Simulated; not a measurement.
Ti3Nb under changes of volume

One of the cells (17.655 Å³/atom); the others are scaled copies at fixed shape and fractional positions:

```
CELL_PARAMETERS angstrom
4.13343 0.00000 0.00000
0.00000 4.13343 0.00000
0.00000 0.00000 4.13343
ATOMIC_POSITIONS crystal
Nb 0.00000 0.00000 0.00000
Ti 0.50000 0.50000 0.00000
Ti 0.50000 0.00000 0.50000
Ti 0.00000 0.50000 0.50000
```

The cell comes from a database or a generator and needn't be the stable form of this composition.

```yaml
Program: an electronic-structure code
Functional: PBEsol
Potentials_or_basis: built-in PAW
Cutoff: "420 eV (not typed: the program's choice for these potentials)"
k_mesh: 7 × 7 × 7
Occupations: fermi-dirac, width 0.05 eV
Spin: no spin polarisation
```

| volume (Å³/atom) | energy over the lowest point (meV/atom) | pressure (GPa) |
| --- | --- | --- |
| 16.596 | 2.41 | 2.7 |
| 16.949 | 0.00 | -0.1 |
| 17.302 | 3.50 | -2.7 |
| 17.655 | 12.35 | -5.0 |
| 18.008 | 26.05 | -7.1 |
| 18.361 | ? | ? |
| 18.715 | 66.30 | -10.8 |

Q: What does the run at 18.361 Å³/atom give?

A: Energy over the lowest point 44.16 meV/atom; pressure -9.1 GPa.

Worked out: A Birch-Murnaghan fit of order 3 (a polynomial in V^(-2/3)) to the other rows has its minimum at 16.91 Å³/atom with B0 = V·E''(V) = 130 GPa and B' = 3.7. It gives 44.15 meV/atom at 18.361 Å³/atom, against the run's 44.16, and -dE/dV = -9.1 GPa, against -9.1.

Energies are extrapolated to zero smearing.

Caveats: the PAW data sets come from PBE, with cores solved anew for the run's functional, which leaves a small shift of forces and pressure.

Timing: 7 timed runs behind this (PBEsol single point; inputs of 4 atoms) took 3.3 to 5 s of wall time each (median 4.1 s), on one thread of Intel Xeon at 2.3 GHz. Launch command: `dft run input.yaml --threads 1 --pin off --max-ram 3584MiB --backend cpu --events-out ev --progress --plain --runs-dir out`. The hosts were shared, and the program was a development build.
